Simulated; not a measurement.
# Quadrupolar parameters in YVO₄

The cell is a COD entry, its atoms then relaxed with PBE in this cell.

Space group I4_1/amd:1 (No. 141); a = 7.1200, c = 6.2890 Å.

| site | Wyckoff | site symmetry | x | y | z |
| --- | --- | --- | --- | --- | --- |
| Y | 4a | -4m2 | 0.0000 | 0.5000 | 0.2500 |
| V | 4b | -4m2 | 0.0000 | 0.0000 | 0.5000 |
| O | 16h | .m. | 0.0000 | 0.1851 | 0.3259 |

One atom of each set is listed; the run and its k-mesh use a cell of 12 atoms with edges of 5.94, 5.94, 5.94 Å.

Level of theory: DFT, PBE, plane waves and PAW, scalar-relativistic, 420 eV cutoff, Γ-centred 5×5×5 k-points, Fermi–Dirac smearing 0.02 eV.

Conventions: |V_zz| ≥ |V_yy| ≥ |V_xx|, η = (V_xx − V_yy)/V_zz, C_Q = eQV_zz/h. ν_Q = 3|C_Q|/[2I(2I − 1)].

V-51: I = 7/2, Q = -52.00 mb; O-17: I = 5/2, Q = -25.58 mb. Quadrupole moments are those of Pyykkö's year-2017 table.

```json
{"site": "V", "atoms": "2", "first shell": "4 O at 1.71 Å", "C_Q (MHz)": "4.83", "η": "0.00", "ν_Q (MHz)": "0.345"}
{"site": "O", "atoms": "8", "first shell": "1 V at 1.71 Å; also 2 Y at 2.29–2.44 Å", "C_Q (MHz)": "-1.10", "η": "0.99", "ν_Q (MHz)": "0.165"}
```

An axis of threefold or higher order runs through V, so V_zz lies along it and η is zero.

Y has no stable isotope with a ground-state quadrupole moment in the table, so these sites are left out.

Where η is near 1 the sign of V_zz means little.

Cost: the run behind this (12 atoms in its input) took 34 s on one thread of Arm Neoverse V1. The command was `dft run input.yaml --threads 1 --pin off --max-ram 2560MiB --backend cpu --events-out ev --progress --plain --runs-dir out`. The host was shared with other jobs. The program was a development build.
